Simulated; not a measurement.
Runs of the program on Rb. The structure is cubic, space group Im-3m (No. 229). The conventional cell has a = 5.605 Å, b = 5.605 Å, c = 5.605 Å, α = 90.00°, β = 90.00°, γ = 90.00°.

```tsv
task	level	potentials or basis	k mesh	cutoff (eV)	smearing	optics k mesh	broadening	basis error allowed	pressure (GPa)
band structure	LDA	all-electron LAPW, scalar-relativistic	7 × 7 × 7	52	fermi-dirac 0.05 eV	-	-	0.001 eV/atom	(a)
band structure	PBE	all-electron LAPW, scalar-relativistic	7 × 7 × 7	52	fermi-dirac 0.05 eV	-	-	0.001 eV/atom	0.1
band structure	PBE	all-electron LAPW, scalar-relativistic	5 × 5 × 5	52	fermi-dirac 0.05 eV	-	-	0.001 eV/atom	0.1
band structure	r2SCAN	all-electron LAPW, scalar-relativistic	7 × 7 × 7	52	fermi-dirac 0.05 eV	-	-	0.001 eV/atom	0.2
band structure	PBEsol	all-electron LAPW, scalar-relativistic	5 × 5 × 5	52	fermi-dirac 0.05 eV	-	-	0.001 eV/atom	-0.1
band structure	PBEsol	all-electron LAPW, inner shells corrected to Dirac's equation	7 × 7 × 7	52	fermi-dirac 0.05 eV	-	-	0.001 eV/atom	-0.1
```

Alike in all rows: no spin polarisation; cell as given.

Question: Estimate the missing entries.

Answer: (a) -0.4.

Caveats: the k mesh is thin for a metal, which can move the energy by tens of meV per atom (some runs).

Not every run made on this cell is shown here.

Wall-clock times: PBEsol band structure (2 runs), 0.88 to 1.3 s each; LDA band structure, 1.6 s; r2SCAN band structure, 2.5 s; PBE band structure (2 runs), 1.7 to 5.6 s each. They ran on one thread of various Arm Neoverse and Intel Xeon processors. The times give a sense of scale, and aren't a controlled comparison. The hosts were shared, so the times are rough. The program was a development build.
